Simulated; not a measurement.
Set up this calculation, as the native input.

| Quantity | Value |
| --- | --- |
| Task | single point |
| Functional | PBE |
| Potentials or basis | built-in PAW |
| Cutoff | 420 eV (not typed: the program's choice for these potentials) |
| k mesh | 7 × 7 × 7 |
| Occupations | gaussian, width 0.021 eV |
| Spin | no spin polarisation |

The system is Sn2Pt.

```xyz
3
Lattice="0.0000 3.2125 3.2125 3.2125 0.0000 3.2125 3.2125 3.2125 0.0000" Properties=species:S:1:pos:R:3 pbc="T T T"
Pt    0.0000    0.0000    0.0000
Sn    4.8187    4.8187    4.8187
Sn    1.6062    1.6062    1.6062
```

One way to write it, as run:

input.yaml

```yaml
crystal:
  lattice:
    - [0.0, 3.2125, 3.2125]
    - [3.2125, 0.0, 3.2125]
    - [3.2125, 3.2125, 0.0]
  atoms:
    - { symbol: Pt, position: [0.0, 0.0, 0.0] }
    - { symbol: Sn, position: [0.75, 0.75, 0.75] }
    - { symbol: Sn, position: [0.25, 0.25, 0.25] }
hamiltonian:
  xc: pbe
  pseudopotentials: { kind: paw }
kpoints:
  mp_grid: { grid: [7, 7, 7] }
scf:
  occupations: { method: gaussian, width: 0.021 }
output:
  forces: true
  stress: true
  eigenvalues: true
  write_density: true
  write_potential: true
  elf: true
  volumetric_format: npy
```

Potentials or basis: built-in PAW.

The run is started by

```sh
$ dft run input.yaml --threads 2 --pin off --max-ram 5632MiB --backend cpu --events-out ev --progress --plain --runs-dir out
```

Results of the run:

The pressure is 6.5 GPa and the band gap on the k mesh is none (metal or under the smearing width).

Wall time 0.67 s on 2 threads of AMD EPYC 9R45 96-Core Processor (Zen 5), with other jobs on the host, peak memory 0.39 GiB.
